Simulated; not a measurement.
# CuPt: the effect of functional

The system is CuPt.

```
CELL_PARAMETERS angstrom
1.33449 0.77047 4.15781
-1.33449 0.77047 4.15781
0.00000 -1.54093 4.15781
ATOMIC_POSITIONS crystal
Pt 0.50000 0.50000 0.50000
Cu 0.00000 0.00000 0.00000
```

The cell comes from a database or a generator and needn't be the stable form of this composition.

The cell isn't the ideal one: volume scaled by 0.94.

Alike in all runs:

* Program: an electronic-structure code
* Task: single point
* Potentials or basis: built-in PAW
* k mesh: 11 × 11 × 11
* Occupations: fermi-dirac, width 0.05 eV
* Spin: no spin polarisation

```tsv
functional	cutoff	pressure (GPa)
LDA	420 eV (not typed: the program's choice for these potentials)	?
PBEsol	420 eV (not typed: the program's choice for these potentials)	11.3
r2SCAN	500 eV (not typed: the program's choice for these potentials)	15.3
```

Q: What does the run with functional LDA give?

A: Pressure 4.9 GPa.

Caveats: the PAW data sets come from PBE, with cores solved anew for the run's functional, which leaves a small shift of forces and pressure.

Wall-clock times with 2 atoms in the input: PBEsol single point, 7.2 s; LDA single point, 8.3 s; r2SCAN single point, 10 s. They ran on one thread of Intel Xeon at 2.3 GHz. The times give a sense of scale, and aren't a controlled comparison. The hosts were shared, and the program was a development build.
